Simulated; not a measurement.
## LaN: the effect of functional

The system is LaN.

```
La N
1.0
     4.54593    0.00000    0.00000
     0.00000    4.54593    0.00000
     0.00000    0.00000    3.82978
La N
2 2
Cartesian
  0.0000 2.2730 2.8283
  2.2730 0.0000 1.0014
  0.0000 0.0000 0.0000
  2.2730 2.2730 0.0000
```

The cell comes from a database or a generator and needn't be the stable form of this composition.

The cell isn't the ideal one: volume scaled by 1.06.

Alike in all runs:

| Quantity | Value |
| --- | --- |
| Program | unnamed code |
| Task | single point |
| Potentials or basis | all-electron LAPW, scalar-relativistic |
| Cutoff | 221 eV (chosen from the basis error) |
| Basis error allowed | 0.002 eV/atom |
| k mesh | 6 × 6 × 7 |
| Occupations | fermi-dirac, width 0.05 eV |
| Spin | no spin polarisation |

```csv
functional,gap on the mesh (eV),pressure (GPa),largest force (eV/Å)
LDA,?,?,?
PBEsol,1.44,-9.3,0.76
r2SCAN,1.99,-6.7,0.62
```

**Question.** What does the run with functional LDA give?

**Answer.** gap on the mesh 1.42 eV; pressure -11.6 GPa; largest force 0.85 eV/Å.

Caveats: spin-orbit coupling is left out, which moves the levels of the heavy elements; an odd mesh through Γ misses points on the zone boundary, where band edges often lie.

Timing: 3 timed runs behind this (inputs of 4 atoms) took 11 to 24 s of wall time each, on 4 threads of AMD EPYC 7R43 (Zen 3) or Intel Xeon at 2.5 GHz (Skylake/Cascade Lake). The hosts were shared, and the program was a development build.
